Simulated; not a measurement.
Starting structure, 1 SiH2Cl2 a cell, flat, over a top S site (CdS, F-43m (No. 216), (1 1 0) face):

```yaml
crystal:
  lattice:
    - [8.27508, 0.00000, 0.00000]
    - [0.00000, 5.85137, 0.00000]
    - [0.00000, 0.00000, 26.60771]
  atoms:
    - { symbol: Cd, position: [0.25000, 0.50000, 0.30066] }
    - { symbol: Cd, position: [0.75000, 0.50000, 0.30066] }
    - { symbol: S, position: [0.50000, 0.25000, 0.30066] }
    - { symbol: S, position: [0.00000, 0.25000, 0.30066] }
    - { symbol: Cd, position: [0.50000, 0.00000, 0.37842] }
    - { symbol: Cd, position: [0.00000, 0.00000, 0.37842] }
    - { symbol: S, position: [0.75000, 0.75000, 0.37842] }
    - { symbol: S, position: [0.25000, 0.75000, 0.37842] }
    - { symbol: Cd, position: [0.75000, 0.50478, 0.45947] }
    - { symbol: Cd, position: [0.25000, 0.50478, 0.45947] }
    - { symbol: S, position: [0.00000, 0.25356, 0.45646] }
    - { symbol: S, position: [0.50000, 0.25356, 0.45646] }
    - { symbol: Cd, position: [0.00000, 0.93652, 0.51851] }
    - { symbol: Cd, position: [0.50000, 0.93652, 0.51851] }
    - { symbol: S, position: [0.25000, 0.72945, 0.54059] }
    - { symbol: S, position: [0.75000, 0.72945, 0.54059] }
    - { symbol: Cl, position: [0.64068, 0.15974, 0.67066] }
    - { symbol: Si, position: [0.66162, 0.80312, 0.67066] }
    - { symbol: Cl, position: [0.43085, 0.65635, 0.67066] }
    - { symbol: H, position: [0.75000, 0.72945, 0.62553] }
    - { symbol: H, position: [0.75000, 0.72945, 0.71578] }
```

Theory: DFT PBE+D3(BJ), scalar-relativistic, plane waves, PAW. Cutoff 420 eV; k points 2×3×1 on the computed 21-atom cell (Γ-centred); Gaussian smearing, width 0.05 eV; no spin polarisation. A dipole correction removes the field between periodic images along c.

Atoms 1, 2, 3, 4, 5, 6, 7, 8 (counted from 1) are held. The cell is fixed. Force threshold 0.04 eV/Å.

```
step E − E_final (eV) largest force (eV/Å)
   1             0.511                 0.633
   2             0.389                 0.249
   3             0.357                 0.115
   4             0.326                 0.135
   5             0.299                 0.168
   6             0.279                 0.262
   7             0.259                 0.136
   8             0.243                 0.143
   9             0.238                 0.203
  10             0.220                 0.079
  11             0.212                 0.074
  12             0.201                 0.103
  13             0.190                 0.048
  14             0.180                 0.061
  15             0.171                 0.078
  16             0.165                 0.118
  17             0.161                 0.125
  18             0.153                 0.049
  19             0.149                 0.134
  20             0.139                 0.256
  21             0.130                 0.317
  22             0.118                 0.327
  23             0.103                 0.237
  24             0.094                 0.283
  25             0.079                 0.146
  26             0.067                 0.115
  27             0.056                 0.082
  28             0.045                 0.121
  29             0.035                 0.124
  30             0.022                 0.109
```

Problem. What is the final structure?

Solution.
```yaml
crystal:
  lattice:
    - [8.27508, 0.00000, 0.00000]
    - [0.00000, 5.85137, 0.00000]
    - [0.00000, 0.00000, 26.60771]
  atoms:
    - { symbol: Cd, position: [0.25000, 0.50000, 0.30066] }
    - { symbol: Cd, position: [0.75000, 0.50000, 0.30066] }
    - { symbol: S, position: [0.50000, 0.25000, 0.30066] }
    - { symbol: S, position: [0.00000, 0.25000, 0.30066] }
    - { symbol: Cd, position: [0.50000, 0.00000, 0.37842] }
    - { symbol: Cd, position: [0.00000, 0.00000, 0.37842] }
    - { symbol: S, position: [0.75000, 0.75000, 0.37842] }
    - { symbol: S, position: [0.25000, 0.75000, 0.37842] }
    - { symbol: Cd, position: [0.75212, 0.50253, 0.45902] }
    - { symbol: Cd, position: [0.25220, 0.50668, 0.45962] }
    - { symbol: S, position: [0.00300, 0.25410, 0.45617] }
    - { symbol: S, position: [0.50113, 0.25402, 0.45623] }
    - { symbol: Cd, position: [0.00481, 0.94300, 0.51976] }
    - { symbol: Cd, position: [0.50128, 0.94270, 0.51982] }
    - { symbol: S, position: [0.25279, 0.72872, 0.54130] }
    - { symbol: S, position: [0.75290, 0.73323, 0.53914] }
    - { symbol: Cl, position: [0.96051, 0.27403, 0.60995] }
    - { symbol: Si, position: [0.75561, 0.15758, 0.64593] }
    - { symbol: Cl, position: [0.54872, 0.27057, 0.61056] }
    - { symbol: H, position: [0.75699, 0.90447, 0.64584] }
    - { symbol: H, position: [0.75589, 0.26144, 0.69691] }
```

The end is the local minimum or symmetric point that this start leads to. The slab is only 6.2 Å thick, so the energy isn't converged with thickness.

The reference crystal is the zinc-blende form of CdS, which isn't its usual structure.

Cost: 1 run of about 33 core-minutes, on Intel Xeon Platinum 8488C (Sapphire Rapids) (shared hosts).